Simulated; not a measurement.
**ZrS: moving Zr off its site**

ZrS, Fm-3m, a = 5.250 Å (as given, not relaxed at this level: -6.5 GPa). The structure is a COD entry; whether it is the stable form wasn't checked. The program: PBEsol, PAW, 420 eV, Γ-centred 16×16×16 mesh on 2 atoms, Gaussian smearing 0.15 eV; no spin polarisation.

```xyz
2
Lattice="0.0000 2.6250 2.6250 2.6250 0.0000 2.6250 2.6250 2.6250 0.0000" Properties=species:S:1:pos:R:3 pbc="T T T"
Zr    0.0000    0.0000    0.0000
S     2.6250    2.6250    2.6250
```

Atom 1 (Zr) moves by x along the unit vector (0.000, 0.000, -1.000), with its periodic images; all else is held. y is the free energy of the cell over the start, F the force along the path summed over the moved atoms. Symmetry makes y even in x.

```
  x (Å) y (meV) F (eV/Å)
-0.3000        ?         ?
-0.1500     53.7      0.78
 0.0000      0.0      0.00
 0.0750     12.4     -0.34
 0.1125     28.9     -0.55
 0.1875     88.1     -1.06
 0.2250    134.5     -1.42
 0.2625    195.3     -1.83
```

**Question.** Fit y = c2 x² + c4 x⁴ to the energies of the other rows, give the force constant, and predict energy and force of the missing row.

**Answer.** Least squares on the rows shown. y = 2164.6 x² + 9719.2 x⁴. The force constant is 2 c2 = 4.33 eV/Å², for the cell as given, at -6.5 GPa (for all images moving together, not for a lone atom). With two atoms in a cubic cell this is the optical mode at Γ (in a metal it hangs on mesh and smearing): ω = 521.5 √(2 c2/μ) = 223 cm⁻¹ for μ = 23.72 u. The force −dy/dx at the missing row is 2.35 eV/Å (computed 2.30). At x = -0.3000 the fit asked for gives 273.5 meV. The run gave 272.5 meV, so the fit is 1.0 meV too high, a small miss on the scale of the series.

The energy rises at every displacement computed, so the Zr site is a true minimum against this zone-centre motion, with no sign of off-centring. Cubic symmetry makes the quadratic term the same in all directions, whereas the quartic term belongs to this path, which points straight at a sulfur neighbour. Its positive sign fits short-range repulsion: the shortened Zr–S contact stiffens faster than the opposite, lengthened one softens, and the odd terms of the two cancel. The mode should therefore harden with amplitude.

Off-centring in d⁰ compounds is driven by mixing of filled anion p states with empty metal d states. In ZrS, formally d², the partly filled Zr d band probably weakens that drive, and metallic carriers screen the long-range dipole forces that would favour a polar distortion and split the optical modes. The negative pressure means that the cell is stretched, so relaxing it would shorten the bonds and probably raise the force constant. Stability against distortions with other wavevectors doesn't follow from this curve.

Timing: 8 of the runs behind this (PBEsol single point; inputs of 2 atoms) took 5.3 to 8.2 s of wall time each (median 7.4 s), on one thread of Arm Neoverse V1 (where recorded). Some hosts were shared, so the times are rough. The program was a development build.
